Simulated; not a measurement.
YSi:

```
Y Si
1.0
     2.14330   -5.28377    0.00000
     2.14330    5.28377    0.00000
     0.00000    0.00000    3.83365
Y Si
2 2
Direct
  0.85937 0.14063 0.25000
  0.14063 0.85937 0.75000
  0.57552 0.42448 0.25000
  0.42448 0.57552 0.75000
```

The cell is a database's computed one.

Base run:

```yaml
Program: an electronic-structure code
Functional: RPBE
Potentials_or_basis: built-in PAW
Cutoff: "420 eV (not typed: the program's choice for these potentials)"
k_mesh: 7 × 7 × 7
Occupations: fermi-dirac, width 0.05 eV
Spin: no spin polarisation
```

Its results: band gap on the k mesh none (metal or under the smearing width); pressure 1.9 GPa; largest force 0.046 eV/Å.

The run is repeated on the same cell with these changes: functional from RPBE to revPBE. What comes out?

Band gap on the k mesh none (metal or under the smearing width); pressure 1.4 GPa; largest force 0.047 eV/Å.

Caveats: the PAW data sets come from PBE, with cores solved anew for the run's functional, which leaves a small shift of forces and pressure.

Wall times with 4 atoms in the input: RPBE band structure, 4.8 s; revPBE band structure, 6 s. They ran on 2 threads of Intel Xeon Platinum 8488C (Sapphire Rapids). This isn't a like-for-like benchmark. The hosts were shared, and the program was a development build.
